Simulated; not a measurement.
Fm-3m: 4 crystals compared

All 4 crystals share space group Fm-3m (No. 225) and the same kinds of sites, 2 atoms in the primitive cell. They are database entries and needn't be the stable phases. The set is a selection: crystals with unstable modes on a coarse mesh or in a metal were left out. Cells are relaxed by PAW under the functional.

Quantity: harmonic phonons by finite displacements (no LO-TO term; negative means unstable), on a 2×2×2 q mesh. Level: PBEsol, all-electron LAPW, scalar-relativistic.

```tsv
crystal	cell (conventional)	k mesh	smearing (eV)	highest mode (cm⁻¹)	lowest at L (cm⁻¹)	lowest at X (cm⁻¹)	highest at Γ (cm⁻¹)
MgO	a = 4.214 Å	8×8×8	none	?	?	?	?
CaO	a = 4.767 Å	8×8×8	none	470	179	201	273
SrO	a = 5.123 Å	8×8×8	none	424	105	124	203
LuP	a = 5.447 Å	10×10×10	0.08	324	105	86.7	260
```

**Question.** What did the calculation give for MgO?

**Answer.** highest mode = 556 cm⁻¹, lowest at L = 271 cm⁻¹, lowest at X = 284 cm⁻¹, highest at Γ = 386 cm⁻¹.

Keep in mind: responses of metals move with mesh and smearing (LuP).

Timing: 4 of the runs behind this (PBEsol phonon) took 57 s to 5.9 min of wall time each, on 2 threads of various AMD EPYC, Arm Neoverse and Intel Xeon processors. The hosts were shared, so the times are rough. The program was a development build.
